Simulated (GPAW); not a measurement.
Runs of GPAW 26.7.0 on Se. It takes space group P3_121 (No. 152, trigonal). Conventional cell: a = 4.366 Å, b = 4.366 Å, c = 4.954 Å, α = 90.00°, β = 90.00°, γ = 120.00°. Around Se (site symmetry 2) lie 2 Se at 2.37 Å. 

| task | level | potentials or basis | spin | cell | k mesh | smearing | band path | band points | spin axis theta (degrees) | spin axis phi (degrees) | soc after scf | gap on the mesh (eV) | pressure (GPa) | relaxed volume (Å³/atom) | largest force (eV/Å) |
| --- | --- | --- | --- | --- | --- | --- | --- | --- | --- | --- | --- | --- | --- | --- | --- |
| band structure | PBEsol | PAW data sets generated in the run's folder for this functional, pw | SOC, no magnetisation | as given | 5 × 5 × 5 | fermi-dirac 0.05 eV | GMKGALHA,LM,KH | 100 | 0 | 0 | second variation | 1.09 | 0.2 | - | 0.31 |
| relaxation of cell and atoms | LDA | the program's PAW data sets (release 1.2.1) made for this functional, pw | off | relaxed | 7 × 7 × 6 | fermi-dirac 0.05 eV | - | - | - | - | - | 0.81 | 0.0 | (b) | - |
| relaxation of cell and atoms | PBEsol | PAW data sets generated in the run's folder for this functional, pw | off | relaxed | 7 × 7 × 6 | fermi-dirac 0.05 eV | - | - | - | - | - | 0.89 | -0.1 | 24.00 | 0.01 |
| band structure | PBEsol | PAW data sets generated in the run's folder for this functional, pw | off | as given | 7 × 7 × 6 | fermi-dirac 0.05 eV | GMKGALHA,LM,KH | 80 | - | - | - | 1.14 | 0.2 | - | 0.31 |
| electron localisation function | LDA | the program's PAW data sets (release 1.2.1) made for this functional, pw | off | cell strained at random at fixed volume | 7 × 7 × 6 | fermi-dirac 0.1 eV | - | - | - | - | - | 0.99 | -1.0 | - | (a) |
| band structure | LDA | the program's PAW data sets (release 1.2.1) made for this functional, pw | off | as given | 7 × 7 × 6 | fermi-dirac 0.05 eV | GMKGALHA,LM,KH | 60 | - | - | - | 1.09 | -1.2 | - | 0.24 |

Alike in all rows: cutoff (eV) 600.

Problem. Estimate the missing entries.

Solution. (a) 0.32; (b) 22.94.

Caveats: the mesh misses the band edges, which the band path finds closer together (some runs); an odd mesh through Γ misses points on the zone boundary, where band edges often lie (some runs); the real-space grid changes only in steps as the cell moves (some runs); spin-orbit coupling was added after a scalar SCF, so levels and gaps hold it while energy, forces, pressure and moments don't (some runs); this program's spin-orbit splittings come out too wide for heavy elements (some runs); the volume moved by over 15 % at a fixed basis, so the end points are rough (some runs); the volume moved by -16 % from the deposited cell, more than functionals usually miss (some runs).

A k mesh can miss the band edges, and rows without SOC leave out spin-orbit coupling on Se.

Runs at the PBE level aren't shown here.

Time and hardware: 6 timed runs behind this (inputs of 3 atoms) took 1.7 to 14 min of wall time each (median 1.9 min), on one thread of Arm Neoverse V1. Of these: LDA band structure, 1.8 min; PBEsol band structure (2 runs), 1.7 to 2.1 min each; LDA cell relaxation, 11 min; PBEsol cell relaxation, 14 min. This isn't a like-for-like benchmark. The hosts were shared, so the times are rough.
